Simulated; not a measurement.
# TiS (P-6m2): settings compared

One crystal, TiS, is run at these levels: LDA+U, r2SCANh+D4; tasks: single point, electron localisation function.

Everything below comes from runs of the program. Logs are shortened: lines on timing, memory, paths and dates and some standing lists are left out, and cuts for length are marked.

### 1 The structure

The structure is hexagonal, space group P-6m2 (No. 187). The conventional cell has a = 3.267 Å, b = 3.267 Å, c = 3.217 Å, α = 90.00°, β = 90.00°, γ = 120.00°. Ti (site symmetry -6m2) is surrounded by 6 S at 2.48 Å. S (site symmetry -6m2) has 6 Ti at 2.48 Å as nearest neighbours.

The cell comes from a database or a generator and needn't be the stable form of this composition.

### 2 Single point, LDA+U

The input, input.yaml:

```yaml
crystal:
  lattice: { a: 3.26717078, b: 3.26717078, c: 3.21706211, alpha: 90.0, beta: 90.0, gamma: 120.0 }
  space_group: 187
  reduce_to_primitive: true
  atoms:
    - { symbol: Ti, wyckoff: "1e", position: [0.6666666667, 0.3333333333, 0.0] }
    - { symbol: S, wyckoff: "1b", position: [0.0, 0.0, 0.5] }
hamiltonian:
  xc: lda
  pseudopotentials: { kind: paw, core: small }
  hubbard:
    sites: [{ species: Ti, l: d, u_eff: 5.0 }]
    projectors: all-electron-atomic
kpoints:
  mp_grid: { grid: [9, 9, 8] }
scf:
  occupations: { method: gaussian, width: 0.1 }
output:
  forces: true
  stress: true
  eigenvalues: true
```

Potentials or basis: built-in PAW.

Started as:

```bash
$ dft run input.yaml --threads 1 --pin off --max-ram 2560MiB --backend cpu --events-out ev --progress --plain --runs-dir out
```

Log:

```text
Warning: of Ti the run reads no dataset of the core that `hamiltonian.pseudopotentials.core` asks for: this build lists none beside the file that it uses, or the input names that file
Warning: RAYON_NUM_THREADS=1 ignored (pool sized by the plan → 1); use --threads N
crystal.space_group: 187 is read as P-6m2: the typed cell holds Ti1S1 (Ti 1e, S 1b). Least distances (Å): Ti–Ti 3.217, Ti–S 2.479, S–S 3.217
crystal.space_group generates its sites in this order, which a site index counts, at these fractional coordinates of the primitive cell where crystal.reduce_to_primitive is true, and else of the cell that is read (crystal.supercell repeats the list replica by replica, and crystal.defects acts on that): 0: Ti [0.666667, 0.333333, 0.000000]; 1: S [0.000000, 0.000000, 0.500000];
Ti: projections on atomic orbitals take those of the free atom [Ne] 3s2 3p6 3d2 4s2, of charge +0.00 (hamiltonian.pseudopotentials.projection_atoms); the dataset's partial waves leave at most 4.1e-7 of an orbital's norm unspanned inside its sphere
S: projections on atomic orbitals take those of the free atom [Ne] 3s2 3p4, of charge +0.00 (hamiltonian.pseudopotentials.projection_atoms); the dataset's partial waves leave at most 1.6e-7 of an orbital's norm unspanned inside its sphere
Engine: dft, aarch64-unknown-linux-gnu
Pseudopotentials: kind: paw
Pseudopotential: Ti, paw, valence charge 12, recommended cutoff 420 eV (normal), Ti.paw
Pseudopotential: S, paw, valence charge 6, recommended cutoff 420 eV (normal), S.paw
Functional definition: SPW92
  exchange = slater_x
  correlation = pw_c
Crystal: 2 atoms, lattice volume = 29.740 Å³
Basis set: ecut = 420 eV, 611 PW (Γ)
Bands: 13, of which v1, the nominal top of the filled ones, is band 9 counted from 1 (8 counted from 0)
Symmetry: 12 space group operations
Space group: P-6m2 (ITA 187), of the structure as read, at distance tolerance 3.1e-5 Å
k-points: 60 of 648 (time reversal used)
Non-local potential: Ti, projectors of the file, l = 0: 3, l = 1: 2, l = 2: 3, l = 3: 1
Non-local potential: S, projectors of the file, l = 0: 2, l = 1: 2, l = 2: 2
PAW form: soft (Blöchl's): semilocal exchange-correlation on the pseudo side does not see the compensation charge
PAW frozen core: Ti, regenerated for the run's functional, and the local potential with it (the file was generated under x = pbe(κ = 0.804, μ = 0.2195149727645171), c = pbe(β = 0.06672455060314922))
PAW frozen core: S, regenerated for the run's functional, and the local potential with it (the file was generated under x = pbe(κ = 0.804, μ = 0.2195149727645171), c = pbe(β = 0.06672455060314922))
PAW one-centre angular grid: Ti, 590 points (default); XC on 64 Gauss nodes
PAW one-centre angular grid: S, 110 points (default); XC on 64 Gauss nodes
Initial density: superposition of atomic densities (chi_scale 0.1, normalization cell, long waves kept (reshape's long-wave potential 0.00 eV rms))
Initial wavefunctions: pseudopotential atomic-orbital guess
Functional: x = slater, c = lda
iter 1 solved again at ethr=1.03e-3 eV; its pass at ethr=3.10e-3 eV (dr2=1.85e-1 eV) is discarded
SCF iter   1: F=—  HF=-3316.085002 eV  |F-HF|=—  |Δ(HF+E_count)|=         —  Δρ=2.99e-2  dr2=1.85e-1  ethr=1.03e-3  ⟨swp⟩=1.0  Hψ=5411  notcnv=0
preconditioner: auto → none  [insulator: Δε(μ)=0.126 eV  Ē_g=7.883 eV  σ=0.100 eV  W_gap=0.62  n_scr=8 (ndim 8)  ℏωp=21.5 eV  f_vac=0.000  D(μ)=0.43/eV (n_scr^D=0)  ε∞_Penn≈8.5]
SCF iter   2: F=—  HF=-3316.852424 eV  |F-HF|=—  |Δ(HF+E_count)|=   7.67e-1  Δρ=2.46e-2  dr2=2.43e-1  ethr=1.03e-3  ⟨swp⟩=3.0  Hψ=1559  notcnv=0
SCF iter   3: F=—  HF=-3317.222706 eV  |F-HF|=—  |Δ(HF+E_count)|=   3.70e-1  Δρ=3.16e-2  dr2=3.89e-1  ethr=1.03e-3  ⟨swp⟩=3.0  Hψ=2104  notcnv=0
SCF iter   4: F=—  HF=-3317.152851 eV  |F-HF|=—  |Δ(HF+E_count)|=   6.99e-2  Δρ=2.38e-3  dr2=6.81e-4  ethr=1.03e-3  ⟨swp⟩=2.8  Hψ=1507  notcnv=0
SCF iter   5: F=—  HF=-3317.155071 eV  |F-HF|=—  |Δ(HF+E_count)|=   2.22e-3  Δρ=1.46e-3  dr2=3.81e-4  ethr=3.79e-6  ⟨swp⟩=2.7  Hψ=1814  notcnv=0
SCF iter   6: F=—  HF=-3317.156009 eV  |F-HF|=—  |Δ(HF+E_count)|=   9.38e-4  Δρ=5.15e-4  dr2=5.51e-5  ethr=2.12e-6  ⟨swp⟩=2.0  Hψ=1268  notcnv=0
SCF iter   7: F=—  HF=-3317.156102 eV  |F-HF|=—  |Δ(HF+E_count)|=   9.28e-5  Δρ=1.26e-4  dr2=4.51e-6  ethr=3.06e-7  ⟨swp⟩=2.0  Hψ=1321  notcnv=0
SCF iter   8: F=—  HF=-3317.156107 eV  |F-HF|=—  |Δ(HF+E_count)|=   5.09e-6  Δρ=5.70e-5  dr2=9.05e-7  ethr=2.51e-8  ⟨swp⟩=2.0  Hψ=1253  notcnv=0
SCF iter   9: F=-3317.156107 eV  HF=-3317.156107 eV  |F-HF|=2.37e-8  |Δ(HF+E_count)|=   5.13e-7  Δρ=1.14e-5  dr2=3.62e-8  ethr=5.56e-10  ⟨swp⟩=3.0  Hψ=3119  notcnv=0
SCF 1 converged in 9 iterations: F = -3317.156107 eV  dr2 = 3.62e-8
SCF converged after 9 iterations
Free energy (F): -3317.156107 eV
Harris-Foulkes:  -3317.156107 eV  (|F-HF|=2.37e-8)
Internal energy: -3317.154580 eV  (E = F + TS)
E sigma→0 (E₀):  -3317.155344 eV
Entropy (-TS):   -0.001528 eV (-0.764 meV/atom)
Fermi energy:    13.413556 eV
--- Per-component energies (eV) ---
  E_band       = -132.820600
  E_kinetic    = 383.599760
  E_local      = -932.259070  (includes V_loc(G=0)·N_el)
  E_nonlocal   = 40.623070
  E_hartree    = 381.608549
  E_xc         = -195.549769
  E_vxc        = -212.826378  (∫ρ·V_xc dr)
  E_hubbard    = 5.977509  (on-site DFT+U / exact-exchange correction)
  E_vhub       = 1.520861  (the Hubbard potential's part of the band-sum identity)
  E_paw        = -1567.610655  (= ΣΔE_a)
  E_vpaw       = -176.690884  (= ΣTr[D̂ρ^β])
  E_aug_tail   = 0.000097  (compensation charges beyond the density's cutoff)
  E_ewald      = -1434.023220
  E_core_change = 0.479148  (= ΣΔE_core)
  E_smearing   = -0.001528  (= −TS)
  E_closure    = 0.000000  (closes the sum)
  Σ components = -3317.156107   (vs F -3317.156107, Δ=0.00e0)
--- Forces (eV/Å), atoms counted from 1 ---
  atom   1  Ti    -0.00000000    -0.00000000    -0.00000000
  atom   2  S      0.00000000    -0.00000000    -0.00000000
  max |Σ_I F_I| component: 1.02e-16 eV/Å
--- Stress (GPa, compression-positive) ---
       -2.121211       0.000000      -0.000000
        0.000000      -2.121211      -0.000000
       -0.000000      -0.000000      -4.843468
  P = ⅓ Tr σ = -3.0286 GPa (-30.286 kbar)
--- Band table (eV; the first three rows and the last of 60) ---
  k-point 0: bands = ["-43.6333", "-20.2177", "-20.0869", "-20.0869", "-2.2524", "10.3426", "10.3426", "10.7203", "10.9854", "14.9830", "14.9830", "15.9510", "15.9510"]
  k-point 1: bands = ["-43.6312", "-20.2461", "-20.0844", "-20.0844", "-2.0811", "9.1785", "10.4382", "10.4382", "12.1749", "14.4333", "14.4333", "16.2720", "16.2720"]
  k-point 2: bands = ["-43.6266", "-20.3139", "-20.0785", "-20.0785", "-1.6231", "7.4214", "10.6828", "10.6828", "13.3004", "13.7470", "13.7470", "16.2268", "16.2268"]
  k-point 59: bands = ["-43.5943", "-20.3466", "-20.2096", "-20.1903", "0.4188", "7.3373", "7.4790", "8.6750", "13.2486", "15.1128", "15.9934", "16.4982", "17.4283"]
Occupation matrices written to <dir>
```

Wall time 3.3 s (1 thread of Arm Neoverse V2, shared host); peak memory 0.31 GiB.

What came out:

| Item | Value |
| --- | --- |
| Free energy | -3317.1561 eV |
| Pressure | -3.0 GPa |
| Band gap on the k mesh | none (metal or under the smearing width) |

Eigenvalues of the final occupation matrices:
| site | spin | trace | eigenvalues |
| --- | --- | --- | --- |
| site 1 | 1 | 2.08 | 0.35 0.35 0.44 0.44 0.51 |

Caveat: U without spin polarisation on a metal has little footing; the PAW data sets come from PBE, with cores solved anew for the run's functional, which leaves a small shift of forces and pressure.

### 3 Electron localisation function, r2SCANh+D4

The input, input.yaml:

```yaml
crystal:
  lattice:
    - [3.2671707815, 0.0, 0.0]
    - [-1.6335853908, 2.8294528953, 0.0]
    - [0.0, 0.0, 3.21706211]
  atoms:
    - { symbol: Ti, position: [0.6666666667, 0.3333333333, 0.0] }
    - { symbol: S, position: [0.0, 0.0, 0.5] }
hamiltonian:
  xc: r2scanh
  pseudopotentials: { kind: paw }
  dispersion: d4
kpoints:
  mp_grid: { grid: [5, 5, 4] }
scf:
  occupations: { method: methfessel_paxton, width: 0.1 }
output:
  forces: true
  stress: true
  eigenvalues: true
  write_density: true
  write_potential: true
  elf: true
  volumetric_format: npy
```

Potentials or basis: built-in PAW.

Started as:

```bash
$ dft run input.yaml --threads 1 --pin off --max-ram 2560MiB --backend cpu --events-out ev --progress --plain --runs-dir out
```

Log:

```text
Warning: output.stress: scf.convergence.dr2_threshold = 1e-7 eV (the SCF's general default) is looser than the 2e-10 eV advised for a printed stress (1e-10 eV for each atom of the cell: 2). What an SCF threshold leaves in a stress goes as its square root, and in the free energy as the threshold itself, and one threshold admits the most on a small cell: of the crystals measured, under no hybrid functional and no lock of the moments, on runs that ended without the residual-converged pass, on stresses that held no estimate of that error, the worst erred by over 100 MPa in a component at 1e-7 eV an atom and by under 5 at 1e-10. Set scf.convergence.dr2_threshold to 2e-10 eV or tighter. The threshold is an SCF's pass mark: one that does not reach it within its budget of iterations ends unconverged, or closes short of it on a stop that the run arms, and scf.convergence.dr2_threshold's page says what that costs each kind of run
Warning: output.stress: scf.exx.energy_threshold = 1e-6 eV is looser than the 2e-8 eV advised for a stress under a hybrid functional (1e-8 eV for each atom of the cell: 2). Every SCF of the exchange loop can meet its threshold on dr2 while the loop round them stops early: no threshold on dr2 bounds what that leaves in the stress. Set scf.exx.energy_threshold to 2e-8 eV or tighter. The threshold is the loop's pass mark: a loop that does not reach it within its budget of cycles ends unconverged, and scf.exx.energy_threshold's page has the law
Warning: RAYON_NUM_THREADS=1 ignored (pool sized by the plan → 1); use --threads N
[... 2 set-up lines as earlier in the session ...]
Pseudopotential: Ti, paw, valence charge 12, recommended cutoff 500 eV (meta_gga), Ti.paw
Pseudopotential: S, paw, valence charge 6, recommended cutoff 500 eV (meta_gga), S.paw
Functional definition: r2SCANh
  parameter a = 0.1
  parameter k0 = 0.174
  parameter k1 = 0.065
  parameter a1 = 4.9479
  exchange = (1 - a)*r2scan_x(k0 = k0, k1 = k1, a1 = a1) + a*exact_x
  correlation = r2scan_c
Crystal: 2 atoms, lattice volume = 29.740 Å³
Basis set: ecut = 500 eV, 761 PW (Γ), exchange–correlation on 96×96×96 points (64 copies of the dense FFT grid, shifted against one another)
Bands: 13, of which v1, the nominal top of the filled ones, is band 9 counted from 1 (8 counted from 0)
[... 2 set-up lines as earlier in the session ...]
k-points: 15 of 100 (time reversal used)
[... 5 set-up lines as earlier in the session ...]
PAW one-centre angular grid: Ti, 590 points (default); XC on 160 Gauss nodes
PAW one-centre angular grid: S, 302 points (default); XC on 160 Gauss nodes
Initial density: superposition of atomic densities (neutral atoms: chi_scale 0, normalization atom), corrected by the library's trained network
[... 1 set-up line as earlier in the session ...]
Functional: x = r2scan, c = r2scan; τ floored in thin density (d = 2e-4 eV/Å³), warm-up for x = 0.9 r2scan + 0.1 exact, c = r2scan; τ floored in thin density (d = 2e-4 eV/Å³)
SCF iter   1: F=—  HF=-3413.715007 eV  |F-HF|=—  |Δ(HF+E_count)|=         —  Δρ=1.83e-2  dr2=1.05e-1  dr2_τ=2.39e-2  ethr=1.77e-3  ⟨swp⟩=5.1  Hψ=825  notcnv=0
[... 42 lines left out ...]
Stability not checked: this state was not tested for a lower state beside it, because the functional holds exact exchange (a hybrid, or Hartree-Fock), whose exchange loop this test does not read (fock_operator; see scf.lower_state_search)
Free energy (F): -3413.084560 eV
Frozen-core exchange: fock
Harris-Foulkes:  -3413.084560 eV  (|F-HF|=5.17e-9)
Internal energy: -3413.084003 eV  (E = F + TS)
E sigma→0 (E₀):  -3413.084421 eV
Entropy (-TS):   -0.000557 eV (-0.279 meV/atom)
Fermi energy:    13.808583 eV
--- Per-component energies (eV) ---
  E_band       = -162.850034
  E_kinetic    = 383.566742
  E_local      = -922.495551  (includes V_loc(G=0)·N_el)
  E_nonlocal   = 34.260696
  E_hartree    = 378.883361
  E_xc         = -170.487101
  E_vxc        = -208.821857  (∫ρ·V_xc dr)
  E_exx        = -23.430796  (= α·E_x^exact, valence–valence)
  E_paw        = -1658.649013  (= ΣΔE_a)
  E_vpaw       = -171.847618  (= ΣTr[D̂ρ^β])
  E_aug_tail   = 0.000091  (compensation charges beyond the density's cutoff)
  E_vtau       = 11.583270  (kinetic-family band-sum trace: ∫τ·v_τ [+ j·A + Jᵃ·Aᵃ] dr)
  E_ewald      = -1434.023219
  E_disp       = -0.291663  (pairwise vdW)
  E_core_change = -0.417550  (= ΣΔE_core)
  E_smearing   = -0.000557  (= −TS)
  E_closure    = -0.000000  (closes the sum)
  Σ components = -3413.084560   (vs F -3413.084560, Δ=4.55e-13)
--- Forces (eV/Å), atoms counted from 1 ---
  atom   1  Ti    -0.00000000     0.00000000    -0.00000000
  atom   2  S      0.00000000     0.00000000    -0.00000000
  max |Σ_I F_I| component: 1.85e-17 eV/Å
--- Stress (GPa, compression-positive) ---
       -2.880731      -0.000000      -0.000000
        0.000000      -2.880731       0.000000
       -0.000000       0.000000      -3.853858
  P = ⅓ Tr σ = -3.2051 GPa (-32.051 kbar)
--- Band table (eV; the first three rows and the last of 15) ---
  k-point 0: bands = ["-47.8998", "-22.6349", "-22.4691", "-22.4691", "-3.7868", "9.8588", "9.8588", "10.2827", "11.0908", "15.5221", "15.5221", "16.7181", "16.7181"]
  k-point 1: bands = ["-47.8922", "-22.7362", "-22.4603", "-22.4603", "-3.1197", "6.8098", "10.1935", "10.1935", "13.8086", "14.1511", "14.1511", "16.9658", "16.9658"]
  k-point 2: bands = ["-47.8847", "-22.8360", "-22.4516", "-22.4516", "-2.2483", "4.6791", "10.5196", "10.5196", "13.5446", "13.5446", "15.6471", "16.0151", "16.0151"]
  k-point 14: bands = ["-47.8599", "-22.7738", "-22.6354", "-22.5441", "-1.3074", "6.4992", "6.5257", "8.2688", "12.9055", "16.1825", "16.6704", "16.7486", "18.5650"]
```

It took 19 s on 1 thread of Arm Neoverse V2, shared host; peak memory 0.73 GiB.

Results:

```yaml
Free_energy: -3413.0846 eV
Pressure: -3.2 GPa
Band_gap_on_the_k_mesh: none (metal or under the smearing width)
```

Levels at points of the mesh, in eV from the Fermi level:
| k point | band 7 | band 8 | band 9 | band 10 | band 11 | band 12 |
| --- | --- | --- | --- | --- | --- | --- |
| (0.00, 0.00, 0.00) | -3.95 | -3.53 | -2.72 | 1.71 | 1.71 | 2.91 |
| (0.00, 0.00, -0.50) | -3.29 | -3.29 | -0.26 | -0.26 | 1.84 | 2.21 |

Caveat: the k mesh is coarse (spacing up to 0.49 Å⁻¹), so the values aren't converged, least of all with exact exchange; pairwise dispersion overbinds metals, which lowers pressure and volume; the PAW data sets come from PBE, with cores solved anew for the run's functional, which leaves a small shift of forces and pressure; the thresholds are loose for stress.

### 4 Single point, LDA+U

input.yaml, as its differences from that of step 3:

```diff
@@ -9,9 +9,11 @@
 hamiltonian:
-  xc: r2scanh
-  pseudopotentials: { kind: paw }
-  dispersion: d4
+  xc: lda
+  pseudopotentials: { kind: paw, core: small }
+  hubbard:
+    sites: [{ species: Ti, l: d, u_eff: 5.0 }]
+    projectors: all-electron-atomic
 kpoints:
-  mp_grid: { grid: [5, 5, 4] }
+  mp_grid: { grid: [9, 9, 8] }
 scf:
-  occupations: { method: methfessel_paxton, width: 0.1 }
+  occupations: { method: gaussian, width: 0.1 }
 output:
```

Started as:

```bash
$ dft run input.yaml --threads 1 --pin off --max-ram 2560MiB --backend cpu --events-out ev --progress --plain --runs-dir out
```

Run time: 3.9 s. Hardware: 1 thread of Arm Neoverse V2, shared host; peak memory 0.31 GiB.

Results (log left out):

```
Free energy            : -3317.1561 eV
Pressure               : -3.0 GPa
Band gap on the k mesh : none (metal or under the smearing width)
```

Stress tensor (GPa, compression positive):
```
-2.12  0.00  0.00
 0.00 -2.12  0.00
 0.00  0.00 -4.84
```

Levels at points of the mesh, in eV from the Fermi level:
| k point | band 6 | band 7 | band 8 | band 9 | band 10 | band 11 | band 12 | band 13 |
| --- | --- | --- | --- | --- | --- | --- | --- | --- |
| (0.00, 0.00, 0.00) | -3.07 | -3.07 | -2.69 | -2.43 | 1.57 | 1.57 | 2.54 | 2.54 |
| (0.00, 0.00, -0.50) | -7.97 | -2.36 | -2.36 | -0.11 | -0.11 | 1.36 | 2.03 | 2.03 |

Eigenvalues of the final occupation matrices:
| site | spin | trace | eigenvalues |
| --- | --- | --- | --- |
| site 1 | 1 | 2.08 | 0.35 0.35 0.44 0.44 0.51 |

Caveat: U without spin polarisation on a metal has little footing; the PAW data sets come from PBE, with cores solved anew for the run's functional, which leaves a small shift of forces and pressure.

### 5 The reference run

An earlier run on the cell as given: functional PBE; potentials or basis built-in PAW; cutoff 420 eV (not typed: the program's choice for these potentials); k mesh 9 × 9 × 8; occupations fermi-dirac, width 0.05 eV; no spin polarisation.

* Pressure: 0.2 GPa
* Band gap on the k mesh: none (metal or under the smearing width)

### 6 The runs side by side

| task | level | U | k mesh | cutoff (eV) | smearing | hubbard projectors | double counting | mesh quality | gap on the mesh (eV) | pressure (GPa) |
| --- | --- | --- | --- | --- | --- | --- | --- | --- | --- | --- |
| single point | LDA+U | Ti d U = 5 eV | 9 × 9 × 8 | 420 | gaussian 0.1 eV | all-electron-atomic | fll (the default) | not flagged | none | -3.0 |
| electron localisation function | r2SCANh+D4 | - | 5 × 5 × 4 | 500 | methfessel-paxton 0.1 eV | - | - | coarse | none | -3.2 |
| single point | PBE | - | 9 × 9 × 8 | 420 | fermi-dirac 0.05 eV | - | - | not flagged | none | 0.2 |

Alike in all rows: potentials or basis built-in PAW; no spin polarisation; cell as given.

Caveats: some runs use coarse meshes; the PAW data sets come from PBE, with cores solved anew for the run's functional, which leaves a small shift of forces and pressure (some runs); U without spin polarisation on a metal has little footing (some runs); pairwise dispersion overbinds metals, which lowers pressure and volume (some runs); the thresholds are loose for stress (some runs).

Absolute energies hang on the potentials; compare differences alone.
